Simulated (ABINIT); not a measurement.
**HfS2 in ABINIT: the effect of functional**

Crystal: HfS2.

```xyz
3
Lattice="3.6397 0.0000 0.0000 -1.8198 3.1520 0.0000 0.0000 0.0000 6.0556" Properties=species:S:1:pos:R:3 pbc="T T T"
Hf    0.0000    0.0000    0.0000
S     0.0000    2.1014    1.4294
S     1.8198    1.0507    4.6262
```

The cell is a database's computed one.

Alike in all runs:

| Quantity | Value |
| --- | --- |
| Program | ABINIT 10.8.3 (patched build) |
| Task | single point |
| Potentials or basis | JTH PAW PBE v2.0 |
| Cutoff | 653 eV |
| k mesh | 8 × 8 × 5 |
| Occupations | fermi-dirac, width 0.05 eV |
| Spin | no spin polarisation |

Task: One run gave: gap on the mesh 1.27 eV; pressure 3.2 GPa; largest force 0.23 eV/Å. Which functional did it use?
A. PW91
B. BLYP
C. PBEsol
D. revPBE
E. LDA

Result: D.

| functional | gap on the mesh (eV) | pressure (GPa) | largest force (eV/Å) |
| --- | --- | --- | --- |
| LDA | 1.06 | -4.1 | 0.23 |
| PBEsol | 1.13 | -1.7 | 0.05 |
| RPBE | 1.29 | 3.7 | 0.27 |
| BLYP | 1.25 | 5.3 | 0.38 |
| AM05 | 1.15 | -1.5 | 0.13 |
| revPBE | 1.27 | 3.2 | 0.23 |
| PW91 | 1.21 | 1.3 | 0.14 |
| WC | 1.14 | -1.5 | 0.04 |

Caveats: the PAW data sets were made with another functional, which shifts forces and pressure a little; spin-orbit coupling is left out, which moves the levels of the heavy elements; an odd mesh through Γ misses points on the zone boundary, where band edges often lie; this functional lacks dispersion, which binds the layers, so the pressure and a relaxed spacing across them are unreliable (some runs).

Runs at the PBE level aren't shown here.

Cost: 8 timed runs behind this (inputs of 3 atoms) took 55 to 64 s of wall time each (median 58 s), on one thread of Arm Neoverse V2. Among them: LDA single point, 55 s; BLYP single point, 56 s; RPBE single point, 57 s; WC single point, 58 s; AM05 single point, 64 s; PBEsol single point, 64 s. Launch command: `abinit run.abi > log 2>&1`. Each time covers all that its run computed. The hosts were shared with other jobs, which can slow a run.
